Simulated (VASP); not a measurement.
# SmZn under changes of volume

One of the cells (24.233 Å³/atom); the others are scaled copies at fixed shape and fractional positions:

```xyz
2
Lattice="3.6460 0.0000 0.0000 0.0000 3.6460 0.0000 0.0000 0.0000 3.6460" Properties=species:S:1:pos:R:3 pbc="T T T"
Sm    0.0000    0.0000    0.0000
Zn    1.8230    1.8230    1.8230
```

* Program: VASP 6.6.1
* Functional: PBE
* Potentials or basis: VASP PAW PBE potentials, release 64 (Sm, Zn)
* Cutoff: 520 eV
* k mesh: 7 × 7 × 7
* Occupations: fermi-dirac, width 0.05 eV
* Spin: collinear spin, ferromagnetic start
* Starting moments: [5.0, 0.0] μB

```csv
volume (Å³/atom),energy over the lowest point (meV/atom),pressure (GPa)
22.333,61.35,6.8
22.808,43.14,5.5
23.283,28.57,4.3
24.233,8.91,2.3
24.709,?,?
25.184,0.00,0.7
```

Problem. What does the run at 24.709 Å³/atom give?

Solution. Energy over the lowest point 3.24 meV/atom; pressure 1.5 GPa.

Worked out: A Birch-Murnaghan fit of order 3 (a polynomial in V^(-2/3)) to the other rows has its minimum at 25.66 Å³/atom, just outside them, with B0 = V·E''(V) = 36 GPa and B' = 4.3. It gives 3.24 meV/atom at 24.709 Å³/atom, against the run's 3.24, and -dE/dV = 1.5 GPa, against 1.5.

Energies are extrapolated to zero smearing.

Caveats: the magnetic or orbital state may not be the lowest; without U or exact exchange the f levels are misplaced, which can close gaps and shift moments and volumes.

Timing: 6 timed runs behind this (PBE equation of state; inputs of 2 atoms) took 38 to 42 s of wall time each (median 40 s), on one MPI rank of AMD EPYC 9R45 (Zen 5). Launch command: `mpirun -np 1 vasp_std > vasp.out`. The hosts were shared with other jobs, which can slow a run.
